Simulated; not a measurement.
**ZrIr: do energies and stresses tell the same story?**

The calculation used DFT PBE, scalar-relativistic, plane waves, PAW.

Cutoff 420 eV; k points 12×12×12 on the computed 2-atom cell (Γ-centred); Gaussian smearing, width 0.10 eV; no spin polarisation.

Relaxed cell: Pm-3m, a = 3.305 Å, b = 3.305 Å, c = 3.305 Å, α = 90.00°, β = 90.00°, γ = 90.00°, 2 atoms in the primitive cell. Whether it is the stable form of this composition wasn't checked.

Energies at zero smearing and pressures from the stress tensor, at volumes with shape and atoms relaxed:
| V (Å³/atom) | E − E(first) (meV/atom) | P (GPa) |
| --- | --- | --- |
| 15.877 | 0.00 | 32.06 |
| 16.418 | -90.81 | 22.01 |
| 16.960 | -150.08 | 13.46 |
| 17.501 | -182.69 | 6.19 |
| 18.042 | -192.66 | 0.01 |
| 18.583 | -183.33 | -5.26 |
| 19.125 | -157.54 | -9.74 |
| 19.846 | -101.81 | -14.69 |

Q: Check P = −dE/dV between neighbouring volumes, and get the bulk modulus from the pressures alone.

A: With 1 eV/Å³ = 160.2 GPa:
```
middle V (Å³/atom)  −ΔE/ΔV (GPa) mean P (GPa)
            16.148        26.880        27.031
            16.689        17.544        17.731
            17.230         9.652         9.823
            17.772         2.953         3.098
            18.313        -2.762        -2.628
            18.854        -7.634        -7.501
            19.486       -12.373       -12.214
```

The two differ by 0.19 GPa at most. The mean of two end pressures misses the average over a step by about ΔV² P″/12, up to 0.14 GPa here; with that taken off 0.07 GPa remains. The stress is the derivative of the free energy, not of the energy at zero smearing, and with free energies 0.00 GPa remains. Around V = 18.042 Å³/atom, the two neighbours give B = −V ΔP/ΔV = 18.042 × 11.45 / 1.083 = 190.8 GPa, against B0 = 190.2 GPa from the Birch–Murnaghan fit of the energies.

Spin–orbit coupling is left out, which can shift energies with elements as heavy as these.

Wall times with 2 atoms in the input, where recorded: PBE single point (8 runs), 2.1 to 16 s each; PBE cell relaxation, 13 s. They ran on one thread of Arm Neoverse V2. Launch command: `dft run input.yaml --threads 1 --pin off --max-ram 2560MiB --backend cpu --events-out ev --progress --plain --runs-dir out`. This isn't a like-for-like benchmark. The hosts were shared, and the program was a development build.
